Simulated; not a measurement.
**AgNO3: do energies and stresses tell the same story?**

Computed with an electronic-structure code, DFT PBE+D3(BJ), scalar-relativistic, plane waves, PAW.

Cutoff 420 eV; k points 6×6×6 on the computed 5-atom cell (Γ-centred); Gaussian smearing, width 0.02 eV; no spin polarisation.

Relaxed cell: R3m, a = 5.154 Å, b = 5.154 Å, c = 8.366 Å, α = 90.00°, β = 90.00°, γ = 120.00°, 5 atoms in the primitive cell. Whether it is the stable form of this composition wasn't checked.

Energies at zero smearing and pressures from the stress tensor, at volumes with shape and atoms relaxed:
| V (Å³/atom) | E − E(first) (meV/atom) | P (GPa) |
| --- | --- | --- |
| 11.291 | 0.00 | 5.71 |
| 11.676 | -11.44 | 3.92 |
| 12.061 | -18.98 | 2.40 |
| 12.446 | -23.16 | 1.10 |
| 12.831 | -24.44 | 0.01 |
| 13.216 | -23.33 | -0.90 |
| 13.601 | -20.38 | -1.62 |
| 14.114 | -14.53 | -2.05 |

Task: Check P = −dE/dV between neighbouring volumes, and get the bulk modulus from the pressures alone.

Result: With 1 eV/Å³ = 160.2 GPa:
```json
{"middle V (Å³/atom)": "11.484", "−ΔE/ΔV (GPa)": "4.763", "mean P (GPa)": "4.813"}
{"middle V (Å³/atom)": "11.869", "−ΔE/ΔV (GPa)": "3.138", "mean P (GPa)": "3.156"}
{"middle V (Å³/atom)": "12.253", "−ΔE/ΔV (GPa)": "1.740", "mean P (GPa)": "1.748"}
{"middle V (Å³/atom)": "12.638", "−ΔE/ΔV (GPa)": "0.530", "mean P (GPa)": "0.554"}
{"middle V (Å³/atom)": "13.023", "−ΔE/ΔV (GPa)": "-0.459", "mean P (GPa)": "-0.447"}
{"middle V (Å³/atom)": "13.408", "−ΔE/ΔV (GPa)": "-1.231", "mean P (GPa)": "-1.262"}
{"middle V (Å³/atom)": "13.857", "−ΔE/ΔV (GPa)": "-1.824", "mean P (GPa)": "-1.837"}
```

The two differ by 0.05 GPa at most. The mean of two end pressures misses the average over a step by about ΔV² P″/12, up to 0.05 GPa here; with that taken off 0.06 GPa remains, from the finite cutoff, the mesh or the relaxation's tolerance. Around V = 12.831 Å³/atom, the two neighbours give B = −V ΔP/ΔV = 12.831 × 2.00 / 0.770 = 33.4 GPa, against B0 = 31.2 GPa from the Birch–Murnaghan fit of the energies.

Cost: 9 runs of about 2.1 core-minutes in all, on AMD EPYC 9R45 (Zen 5) (shared hosts).